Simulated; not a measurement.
**HgS (Fm-3m): energy and pressure against volume**

How does HgS (Fm-3m) respond to strong compression and slight expansion?

Program: an electronic-structure code. Level of theory: DFT PBE, scalar-relativistic, plane waves, PAW. These are calculated values, not measurements.

The runs add the D3(BJ) dispersion term to the functional named.

## Step 1: The system as given

It takes space group Fm-3m (No. 225, cubic). The conventional cell has a = 5.490 Å, b = 5.490 Å, c = 5.490 Å, α = 90.00°, β = 90.00°, γ = 90.00°. Hg (site symmetry m-3m) is surrounded by 6 S at 2.75 Å. S (site symmetry m-3m) is surrounded by 6 Hg at 2.75 Å.

As a file:

```
CELL_PARAMETERS angstrom
0.00000 2.74509 2.74509
2.74509 0.00000 2.74509
2.74509 2.74509 0.00000
ATOMIC_POSITIONS crystal
Hg 0.00000 0.00000 0.00000
S 0.50000 0.50000 0.50000
```

This cell comes from an earlier session at PBE: 20.686 Å³/atom at 0.04 GPa, on a 10×10×10 mesh.

## Step 2: Volume × 0.96

Contents of input.yaml:

```yaml
crystal:
  lattice:
    - [0.0, 2.7079911987, 2.7079911987]
    - [2.7079911987, 0.0, 2.7079911987]
    - [2.7079911987, 2.7079911987, 0.0]
  atoms:
    - { symbol: Hg, position: [0.0, 0.0, 0.0] }
    - { symbol: S, position: [0.5, 0.5, 0.5] }
basis:
  ecutwfc: 420
  ecutrho_ratio: 4
kpoints:
  mp_grid: { grid: [12, 12, 12] }
hamiltonian:
  xc: pbe
  dispersion: d3bj
scf:
  occupations: { method: gaussian, width: 0.05 }
output:
  forces: true
  stress: true
  eigenvalues: true
```

Run with:

```
> dft run input.yaml --threads 1 --pin off --max-ram 2560MiB --backend cpu --events-out ev --progress --plain --runs-dir out
```

What it wrote, shortened:

```text
Warning: RAYON_NUM_THREADS=1 ignored (pool sized by the plan → 1); use --threads N
[...]
Pseudopotentials: kind: paw
Pseudopotential: Hg, paw, valence charge 20, recommended cutoff 420 eV (normal), Hg.paw
Pseudopotential: S, paw, valence charge 6, recommended cutoff 420 eV (normal), S.paw
Functional definition: PBE
[...]
Crystal: 2 atoms, lattice volume = 39.717 Å³
Basis set: ecut = 420 eV, 749 PW (Γ), exchange–correlation on 54×54×54 points (8 copies of the dense FFT grid, shifted against one another)
Bands: 17, of which v1, the nominal top of the filled ones, is band 13 counted from 1 (12 counted from 0)
Symmetry: 48 space group operations
Space group: Fm-3m (ITA 225), of the structure as read, at distance tolerance 3.4e-5 Å
k-points: 72 of 1728
[...]
SCF iter   1: F=—  HF=-14716.214065 eV  |F-HF|=—  |Δ(HF+E_count)|=         —  Δρ=5.39e-4  dr2=6.26e-5  ethr=1.77e-3  ⟨swp⟩=5.1  Hψ=5893  notcnv=0
[...]
SCF iter   6: F=-14716.214988 eV  HF=-14716.214988 eV  |F-HF|=5.91e-10  |Δ(HF+E_count)|=   2.28e-8  Δρ=1.44e-6  dr2=4.32e-10  ethr=9.95e-11  ⟨swp⟩=2.0  Hψ=4146  notcnv=0
[...]
SCF converged after 6 iterations
Free energy (F): -14716.214988 eV
[...]
E sigma→0 (E₀):  -14716.214546 eV
Entropy (-TS):   -0.000886 eV (-0.443 meV/atom)
Fermi energy:    11.969778 eV
[...]
--- Forces (eV/Å), atoms counted from 1 ---
  atom   1  Hg     0.00000000     0.00000000    -0.00000000
  atom   2  S      0.00000000    -0.00000000     0.00000000
[...]
--- Stress (GPa, compression-positive) ---
        3.300694       0.000000      -0.000000
        0.000000       3.300694       0.000000
       -0.000000       0.000000       3.300694
  P = ⅓ Tr σ = 3.3007 GPa (33.007 kbar)
--- Band table (eV; the first three rows and the last of 72) ---
  k-point 0: bands = ["-102.4082", "-50.8816", "-50.8816", "-50.8816", "-1.9233", "5.4169", "5.4169", "5.4169", "5.4242", "5.4242", "10.4447", "10.4447", "10.4447", "11.3756", "21.5090", "21.5090", "21.5090"]
[...]
```

Wall time 1.1 s (1 thread of AMD EPYC 9R45 (Zen 5), shared host); peak memory 0.37 GiB.

Result: volume 19.858 Å³/atom, pressure 3.30 GPa, a metal on this mesh.

## Step 3: Volume × 1.04

Contents of input.yaml:

```yaml
crystal:
  lattice:
    - [0.0, 2.7812153474, 2.7812153474]
    - [2.7812153474, 0.0, 2.7812153474]
    - [2.7812153474, 2.7812153474, 0.0]
  atoms:
    - { symbol: Hg, position: [0.0, 0.0, 0.0] }
    - { symbol: S, position: [0.5, 0.5, 0.5] }
basis:
  ecutwfc: 420
  ecutrho_ratio: 4
kpoints:
  mp_grid: { grid: [10, 10, 10] }
hamiltonian:
  xc: pbe
  dispersion: d3bj
scf:
  occupations: { method: gaussian, width: 0.05 }
output:
  forces: true
  stress: true
  eigenvalues: true
```

Run with:

```
> dft run input.yaml --threads 1 --pin off --max-ram 2560MiB --backend cpu --events-out ev --progress --plain --runs-dir out
```

What it wrote, shortened:

```text
Warning: RAYON_NUM_THREADS=1 ignored (pool sized by the plan → 1); use --threads N
[...]
[... 4 set-up lines as earlier in the session ...]
[...]
Crystal: 2 atoms, lattice volume = 43.026 Å³
Basis set: ecut = 420 eV, 869 PW (Γ), exchange–correlation on 54×54×54 points (8 copies of the dense FFT grid, shifted against one another)
Bands: 17, of which v1, the nominal top of the filled ones, is band 13 counted from 1 (12 counted from 0)
[... 1 set-up line as earlier in the session ...]
Space group: Fm-3m (ITA 225), of the structure as read, at distance tolerance 3.5e-5 Å
k-points: 47 of 1000
[...]
SCF iter   1: F=—  HF=-14716.213210 eV  |F-HF|=—  |Δ(HF+E_count)|=         —  Δρ=6.39e-4  dr2=8.12e-5  ethr=1.77e-3  ⟨swp⟩=5.0  Hψ=3815  notcnv=0
[...]
SCF iter   6: F=-14716.214338 eV  HF=-14716.214338 eV  |F-HF|=5.67e-9  |Δ(HF+E_count)|=   2.08e-8  Δρ=2.70e-6  dr2=2.46e-9  ethr=7.87e-11  ⟨swp⟩=2.0  Hψ=2558  notcnv=0
[...]
SCF converged after 6 iterations
Free energy (F): -14716.214338 eV
[...]
E sigma→0 (E₀):  -14716.213459 eV
Entropy (-TS):   -0.001759 eV (-0.879 meV/atom)
Fermi energy:    10.475083 eV
[...]
--- Forces (eV/Å), atoms counted from 1 ---
  atom   1  Hg     0.00000000     0.00000000     0.00000000
  atom   2  S      0.00000000    -0.00000000    -0.00000000
[...]
--- Stress (GPa, compression-positive) ---
       -2.678637      -0.000000      -0.000000
        0.000000      -2.678637       0.000000
       -0.000000      -0.000000      -2.678637
  P = ⅓ Tr σ = -2.6786 GPa (-26.786 kbar)
--- Band table (eV; the first three rows and the last of 47) ---
  k-point 0: bands = ["-103.6761", "-52.1480", "-52.1480", "-52.1480", "-2.7708", "4.2268", "4.2268", "4.2268", "4.2334", "4.2334", "9.1913", "9.1913", "9.1913", "9.5943", "19.9848", "19.9848", "19.9848"]
[...]
```

Wall time 0.82 s (1 thread of AMD EPYC 9R45 (Zen 5), shared host); peak memory 0.35 GiB.

Read off: volume 21.513 Å³/atom, pressure -2.68 GPa, no gap.

## Step 4: Volume × 0.92

Contents of input.yaml:

```yaml
crystal:
  lattice:
    - [0.0, 2.6698453965, 2.6698453965]
    - [2.6698453965, 0.0, 2.6698453965]
    - [2.6698453965, 2.6698453965, 0.0]
  atoms:
    - { symbol: Hg, position: [0.0, 0.0, 0.0] }
    - { symbol: S, position: [0.5, 0.5, 0.5] }
basis:
  ecutwfc: 420
  ecutrho_ratio: 4
kpoints:
  mp_grid: { grid: [12, 12, 12] }
hamiltonian:
  xc: pbe
  dispersion: d3bj
scf:
  occupations: { method: gaussian, width: 0.05 }
output:
  forces: true
  stress: true
  eigenvalues: true
```

Run with:

```
> dft run input.yaml --threads 1 --pin off --max-ram 2560MiB --backend cpu --events-out ev --progress --plain --runs-dir out
```

What it wrote, shortened:

```text
Warning: RAYON_NUM_THREADS=1 ignored (pool sized by the plan → 1); use --threads N
[...]
[... 4 set-up lines as earlier in the session ...]
[...]
Crystal: 2 atoms, lattice volume = 38.062 Å³
Basis set: ecut = 420 eV, 725 PW (Γ), exchange–correlation on 54×54×54 points (8 copies of the dense FFT grid, shifted against one another)
Bands: 17, of which v1, the nominal top of the filled ones, is band 13 counted from 1 (12 counted from 0)
[... 2 set-up lines as earlier in the session ...]
k-points: 72 of 1728
[...]
SCF iter   1: F=—  HF=-14716.158297 eV  |F-HF|=—  |Δ(HF+E_count)|=         —  Δρ=5.44e-4  dr2=4.97e-5  ethr=1.77e-3  ⟨swp⟩=5.0  Hψ=5884  notcnv=0
[...]
SCF iter   6: F=-14716.159246 eV  HF=-14716.159246 eV  |F-HF|=1.58e-9  |Δ(HF+E_count)|=   3.91e-8  Δρ=2.46e-6  dr2=2.71e-9  ethr=1.45e-10  ⟨swp⟩=2.0  Hψ=4093  notcnv=0
[...]
SCF converged after 6 iterations
Free energy (F): -14716.159246 eV
[...]
E sigma→0 (E₀):  -14716.158798 eV
Entropy (-TS):   -0.000896 eV (-0.448 meV/atom)
Fermi energy:    12.850186 eV
[...]
--- Forces (eV/Å), atoms counted from 1 ---
  atom   1  Hg     0.00000000    -0.00000000     0.00000000
  atom   2  S      0.00000000    -0.00000000     0.00000000
[...]
--- Stress (GPa, compression-positive) ---
        7.667807       0.000000      -0.000000
        0.000000       7.667807       0.000000
        0.000000       0.000000       7.667807
  P = ⅓ Tr σ = 7.6678 GPa (76.678 kbar)
--- Band table (eV; the first three rows and the last of 72) ---
  k-point 0: bands = ["-101.6991", "-50.1749", "-50.1749", "-50.1749", "-1.4444", "6.0747", "6.0747", "6.0747", "6.0838", "6.0838", "11.1637", "11.1637", "11.1637", "12.4006", "22.3741", "22.3741", "22.3741"]
[...]
```

Run time: 1.1 s. Hardware: 1 thread of AMD EPYC 9R45 (Zen 5), shared host; peak memory 0.36 GiB.

Read off: volume 19.031 Å³/atom, pressure 7.67 GPa, no gap.

## Step 5: Volume × 0.88

Edit input.yaml of step 4 so:

```diff
@@ -2,5 +2,5 @@
   lattice:
-    - [0.0, 2.6698453965, 2.6698453965]
-    - [2.6698453965, 0.0, 2.6698453965]
-    - [2.6698453965, 2.6698453965, 0.0]
+    - [0.0, 2.63057726, 2.63057726]
+    - [2.63057726, 0.0, 2.63057726]
+    - [2.63057726, 2.63057726, 0.0]
   atoms:
```

Run with:

```
> dft run input.yaml --threads 1 --pin off --max-ram 2560MiB --backend cpu --events-out ev --progress --plain --runs-dir out
```

What it wrote, shortened:

```text
Warning: RAYON_NUM_THREADS=1 ignored (pool sized by the plan → 1); use --threads N
[...]
[... 4 set-up lines as earlier in the session ...]
[...]
Crystal: 2 atoms, lattice volume = 36.407 Å³
Basis set: ecut = 420 eV, 725 PW (Γ), exchange–correlation on 50×50×50 points (8 copies of the dense FFT grid, shifted against one another)
Bands: 17, of which v1, the nominal top of the filled ones, is band 13 counted from 1 (12 counted from 0)
[... 1 set-up line as earlier in the session ...]
Space group: Fm-3m (ITA 225), of the structure as read, at distance tolerance 3.3e-5 Å
k-points: 72 of 1728
[...]
SCF iter   1: F=—  HF=-14716.051697 eV  |F-HF|=—  |Δ(HF+E_count)|=         —  Δρ=6.87e-4  dr2=1.19e-4  ethr=1.77e-3  ⟨swp⟩=5.0  Hψ=5888  notcnv=0
[...]
SCF iter   6: F=-14716.052562 eV  HF=-14716.052562 eV  |F-HF|=1.37e-9  |Δ(HF+E_count)|=   3.23e-7  Δρ=6.89e-6  dr2=1.33e-8  ethr=3.81e-10  ⟨swp⟩=2.0  Hψ=4325  notcnv=0
[...]
SCF converged after 6 iterations
Free energy (F): -14716.052562 eV
[...]
E sigma→0 (E₀):  -14716.052067 eV
Entropy (-TS):   -0.000989 eV (-0.495 meV/atom)
Fermi energy:    13.804293 eV
[...]
--- Forces (eV/Å), atoms counted from 1 ---
  atom   1  Hg    -0.00000000     0.00000000     0.00000000
  atom   2  S      0.00000000     0.00000000    -0.00000000
[...]
--- Stress (GPa, compression-positive) ---
       13.206771      -0.000000      -0.000000
       -0.000000      13.206771       0.000000
       -0.000000       0.000000      13.206771
  P = ⅓ Tr σ = 13.2068 GPa (132.068 kbar)
--- Band table (eV; the first three rows and the last of 72) ---
  k-point 0: bands = ["-100.9314", "-49.4098", "-49.4098", "-49.4098", "-0.9310", "6.7837", "6.7837", "6.7837", "6.7952", "6.7952", "11.9453", "11.9453", "11.9453", "13.5285", "23.3176", "23.3176", "23.3176"]
[...]
```

It took 1 s on 1 thread of AMD EPYC 9R45 (Zen 5), shared host; peak memory 0.36 GiB.

In short: volume 18.203 Å³/atom, pressure 13.21 GPa, no gap.

## Step 6: Volume × 0.84

Edit input.yaml of step 5 so:

```diff
@@ -2,5 +2,5 @@
   lattice:
-    - [0.0, 2.63057726, 2.63057726]
-    - [2.63057726, 0.0, 2.63057726]
-    - [2.63057726, 2.63057726, 0.0]
+    - [0.0, 2.5901004033, 2.5901004033]
+    - [2.5901004033, 0.0, 2.5901004033]
+    - [2.5901004033, 2.5901004033, 0.0]
   atoms:
```

Run with:

```
> dft run input.yaml --threads 1 --pin off --max-ram 2560MiB --backend cpu --events-out ev --progress --plain --runs-dir out
```

What it wrote, shortened:

```text
Warning: RAYON_NUM_THREADS=1 ignored (pool sized by the plan → 1); use --threads N
[...]
[... 4 set-up lines as earlier in the session ...]
[...]
Crystal: 2 atoms, lattice volume = 34.752 Å³
Basis set: ecut = 420 eV, 645 PW (Γ), exchange–correlation on 50×50×50 points (8 copies of the dense FFT grid, shifted against one another)
Bands: 17, of which v1, the nominal top of the filled ones, is band 13 counted from 1 (12 counted from 0)
[... 2 set-up lines as earlier in the session ...]
k-points: 72 of 1728
[...]
SCF iter   1: F=—  HF=-14715.880668 eV  |F-HF|=—  |Δ(HF+E_count)|=         —  Δρ=9.82e-4  dr2=2.19e-4  ethr=1.77e-3  ⟨swp⟩=5.1  Hψ=5934  notcnv=0
[...]
SCF iter   6: F=-14715.881311 eV  HF=-14715.881311 eV  |F-HF|=1.46e-8  |Δ(HF+E_count)|=   3.98e-7  Δρ=6.79e-6  dr2=1.92e-8  ethr=3.85e-10  ⟨swp⟩=5.0  Hψ=5211  notcnv=0
[...]
SCF converged after 6 iterations
Free energy (F): -14715.881311 eV
[...]
E sigma→0 (E₀):  -14715.880877 eV
Entropy (-TS):   -0.000868 eV (-0.434 meV/atom)
Fermi energy:    14.834191 eV
[...]
--- Forces (eV/Å), atoms counted from 1 ---
  atom   1  Hg    -0.00000000     0.00000000     0.00000000
  atom   2  S      0.00000000    -0.00000000    -0.00000000
[...]
--- Stress (GPa, compression-positive) ---
       20.236200       0.000000       0.000000
        0.000000      20.236200       0.000000
        0.000000      -0.000000      20.236200
  P = ⅓ Tr σ = 20.2362 GPa (202.362 kbar)
--- Band table (eV; the first three rows and the last of 72) ---
  k-point 0: bands = ["-100.0977", "-48.5792", "-48.5792", "-48.5792", "-0.3776", "7.5502", "7.5502", "7.5502", "7.5647", "7.5647", "12.7989", "12.7989", "12.7989", "14.7739", "24.3516", "24.3516", "24.3516"]
[...]
```

Run time: 0.98 s. Hardware: 1 thread of AMD EPYC 9R45 (Zen 5), shared host; peak memory 0.36 GiB.

Result: volume 17.376 Å³/atom, pressure 20.24 GPa, no gap.

## Step 7: Volume × 0.8

Edit input.yaml of step 6 so:

```diff
@@ -2,5 +2,5 @@
   lattice:
-    - [0.0, 2.5901004033, 2.5901004033]
-    - [2.5901004033, 0.0, 2.5901004033]
-    - [2.5901004033, 2.5901004033, 0.0]
+    - [0.0, 2.5483172839, 2.5483172839]
+    - [2.5483172839, 0.0, 2.5483172839]
+    - [2.5483172839, 2.5483172839, 0.0]
   atoms:
```

Run with:

```
> dft run input.yaml --threads 1 --pin off --max-ram 2560MiB --backend cpu --events-out ev --progress --plain --runs-dir out
```

What it wrote, shortened:

```text
Warning: RAYON_NUM_THREADS=1 ignored (pool sized by the plan → 1); use --threads N
[...]
[... 4 set-up lines as earlier in the session ...]
[...]
Crystal: 2 atoms, lattice volume = 33.097 Å³
Basis set: ecut = 420 eV, 645 PW (Γ), exchange–correlation on 50×50×50 points (8 copies of the dense FFT grid, shifted against one another)
Bands: 17, of which v1, the nominal top of the filled ones, is band 13 counted from 1 (12 counted from 0)
[... 1 set-up line as earlier in the session ...]
Space group: Fm-3m (ITA 225), of the structure as read, at distance tolerance 3.2e-5 Å
k-points: 72 of 1728
[...]
SCF iter   1: F=—  HF=-14715.627486 eV  |F-HF|=—  |Δ(HF+E_count)|=         —  Δρ=1.36e-3  dr2=3.92e-4  ethr=1.77e-3  ⟨swp⟩=5.0  Hψ=5977  notcnv=0
[...]
SCF iter   6: F=-14715.627875 eV  HF=-14715.627875 eV  |F-HF|=1.91e-9  |Δ(HF+E_count)|=   1.31e-7  Δρ=4.43e-6  dr2=5.19e-9  ethr=3.85e-10  ⟨swp⟩=5.0  Hψ=5111  notcnv=0
[...]
SCF converged after 6 iterations
Free energy (F): -14715.627875 eV
[...]
E sigma→0 (E₀):  -14715.627604 eV
Entropy (-TS):   -0.000543 eV (-0.271 meV/atom)
Fermi energy:    15.963168 eV
[...]
--- Forces (eV/Å), atoms counted from 1 ---
  atom   1  Hg    -0.00000000     0.00000000    -0.00000000
  atom   2  S      0.00000000    -0.00000000    -0.00000000
[...]
--- Stress (GPa, compression-positive) ---
       29.231750      -0.000000      -0.000000
        0.000000      29.231750       0.000000
       -0.000000       0.000000      29.231750
  P = ⅓ Tr σ = 29.2317 GPa (292.317 kbar)
--- Band table (eV; the first three rows and the last of 72) ---
  k-point 0: bands = ["-99.1878", "-47.6736", "-47.6736", "-47.6736", "0.2257", "8.3805", "8.3805", "8.3805", "8.3996", "8.3996", "13.7396", "13.7396", "13.7396", "16.1563", "25.4898", "25.4898", "25.4898"]
[...]
```

It took 0.94 s on 1 thread of AMD EPYC 9R45 (Zen 5), shared host; peak memory 0.35 GiB.

In short: volume 16.549 Å³/atom, pressure 29.23 GPa, a metal on this mesh.

## Step 8: The curve

| volume (Å³/atom) | energy above the lowest (meV/atom) | pressure (GPa) | gap on the mesh (eV) | space group |
| --- | --- | --- | --- | --- |
| 16.549 | 300.1 | 29.2 | 0.00 | Fm-3m |
| 17.376 | 173.4 | 20.2 | 0.00 | Fm-3m |
| 18.203 | 87.8 | 13.2 | 0.00 | Fm-3m |
| 19.031 | 34.5 | 7.7 | 0.00 | Fm-3m |
| 19.858 | 6.6 | 3.3 | 0.00 | Fm-3m |
| 20.686 | 0.0 | 0.0 | 0.00 | Fm-3m |
| 21.513 | 7.1 | -2.7 | 0.00 | Fm-3m |

## Step 9: Summary of results

```
         quantity             value
range of pressure  -2.7 to 29.2 GPa
         V0 (fit)     20.64 Å³/atom
         B0 (fit)            77 GPa
        B0′ (fit)              4.90
```

A third-order Birch-Murnaghan fit follows the points with an rms miss of 0.34 meV/atom. The k mesh is not the same at all volumes. Symmetry fixes shape and sites, so only the volume changes. Other structures may be lower in enthalpy at these pressures. Spin–orbit coupling is left out, though the cell holds Hg; in elements this heavy it can shift levels and gaps by tenths of an eV.
